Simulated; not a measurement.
**Energy landscape near a GaAs structure**

All numbers below come from an electronic-structure code, DFT PBEsol, scalar-relativistic, plane waves, PAW.

Settings: cutoff 420 eV, Γ-centred mesh 12×12×12 on the computed 2-atom cell, Gaussian smearing of 0.05 eV; no spin polarisation.

Reference cell:

```
CELL_PARAMETERS angstrom
0.00000 2.82685 2.82685
2.82685 0.00000 2.82685
2.82685 2.82685 0.00000
ATOMIC_POSITIONS crystal
Ga 0.00000 0.00000 0.00000
As 0.75000 0.75000 0.75000
```

Each variant moves atoms of this cell by the vectors given, if any (Å), and then applies a symmetric strain (tensor components, Cartesian axes). The reference cell isn't relaxed at this level. Energies are per atom at zero smearing, counted from the lowest variant. Pressure is positive in compression.

1. strain (xx yy zz yz xz xy, %) 2.28 2.28 2.28 0.00 0.00 0.00
2. strain (xx yy zz yz xz xy, %) 4.98 4.98 4.98 0.00 0.00 0.00
3. strain (xx yy zz yz xz xy, %) 2.15 1.57 1.43 0.10 -0.50 -0.10; moves: Ga1 (0.017, -0.063, 0.076); As2 (-0.017, 0.063, -0.076)
4. strain (xx yy zz yz xz xy, %) -1.69 -1.69 -1.69 0.00 0.00 0.00

```json
{"variant": "1", "ΔE (meV/atom)": "4.2", "P (GPa)": "-3.82", "largest force (eV/Å)": "0.00", "gap on mesh (eV)": "0", "space group": "F-43m"}
{"variant": "2", "ΔE (meV/atom)": "72.6", "P (GPa)": "-7.04", "largest force (eV/Å)": "0.00", "gap on mesh (eV)": "0", "space group": "F-43m"}
{"variant": "3", "ΔE (meV/atom)": "92.2", "P (GPa)": "-1.65", "largest force (eV/Å)": "2.01", "gap on mesh (eV)": "0.14", "space group": "P1"}
{"variant": "4", "ΔE (meV/atom)": "0.0", "P (GPa)": "4.24", "largest force (eV/Å)": "0.00", "gap on mesh (eV)": "0.83", "space group": "F-43m"}
```

Timing: 4 timed runs behind this (PBEsol single point; inputs of 2 atoms) took 11 s to 2.1 min of wall time each, on one thread (processor not recorded). Launch command: `dft run input.yaml --threads 1 --pin off --max-ram 1331MiB --backend cpu --events-out ev --progress --plain --runs-dir out`. The program was a development build.
